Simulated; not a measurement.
# How far is PAW off for TiPt?

```
CELL_PARAMETERS angstrom
3.16008 0.00000 0.00000
0.00000 3.16008 0.00000
0.00000 0.00000 3.19200
ATOMIC_POSITIONS crystal
Ti 0.50000 0.50000 0.50000
Pt 0.00000 0.00000 0.00000
```

Atom numbers follow the list: Ti1, Pt2.

The geometry is COD entry 1523470, unchecked; take it as a test cell. The listed cell was then made from it by scaling, straining or moving an atom.

No spin–orbit coupling, which matters for the heavy atoms here.

Methods: DFT, PBEsol, PAW with the program's default frozen-core files, scalar-relativistic; DFT, PBEsol, all-electron PAW with datasets made for the crystal, scalar-relativistic; DFT, PBEsol, all-electron LAPW, scalar-relativistic.

For PAW: a Γ-centred 10×10×10 k mesh, Fermi–Dirac smearing of 0.05 eV, cutoff 420 eV, no spin polarisation; the PAW files were made with PBE, and the program remakes their frozen cores for this functional. The crystal-made all-electron datasets (AE datasets) take a cutoff of 260 eV at this cell. LAPW targets a basis error of 0.5 meV/atom. The runs share mesh, smearing and spin set-up. Plane-wave (PAW) pressures include the program's estimate of the Pulay term.

Stress and pressure are positive in compression.

The change that made this cell: equal xx and yy strain of -1 %.

```csv
quantity,PAW,AE datasets,LAPW
pressure (GPa),-5.36,-5.37,-5.38
stress xx (GPa),-5.39,-5.40,-5.40
stress zz (GPa),-5.31,-5.32,-5.32
```

Run times: 3 timed runs behind this (inputs of 2 atoms) needed 5.3 to 50 s of wall time each, on one thread of Arm Neoverse V2. Launch command: `dft run input.yaml --threads 1 --pin off --max-ram 3072MiB --backend cpu --events-out ev --progress --plain --runs-dir out`. The hosts were shared with other jobs. The program was a development build.
